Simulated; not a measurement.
## Spin–orbit splittings in LaMg

```xyz
2
Lattice="3.9650 0.0000 0.0000 0.0000 3.9650 0.0000 0.0000 0.0000 3.9650" Properties=species:S:1:pos:R:3 pbc="T T T"
La    1.9825    1.9825    1.9825
Mg    0.0000    0.0000    0.0000
```

Atom numbers follow the list: La1, Mg2.

The cell is COD entry 9008820, as deposited and not checked against the literature; nothing was relaxed.

All numbers are computed: DFT, PBE, all-electron LAPW, scalar-relativistic; DFT, PBE, all-electron LAPW, Dirac equation with spin-orbit coupling.

Settings: a Γ-centred 10×10×10 k mesh, Fermi–Dirac smearing of 0.08 eV, basis error target 0.25 meV/atom, no spin polarisation.

Levels between -6 and 1 eV, each run counted from its own valence-band top where it has a gap, else its Fermi level. Scalar levels are listed once for both spins; with the coupling every spinor state is counted. Levels near the edges of the range can cross them.

Q: At M (0.500, 0.500, 0.000) the scalar-relativistic levels are -2.86, -0.13, 0.52 (×2). What are they with spin–orbit coupling?

A: -2.86 (×2), -0.13 (×2), 0.42 (×2), 0.63 (×2).

Run times: of two timed runs behind this (inputs of 2 atoms), the shorter needed 16 s of wall time and the longer 2.2 min, on one thread of AMD EPYC 7B13 (Zen 3), where recorded. Some hosts were shared with other jobs. The program was a development build.
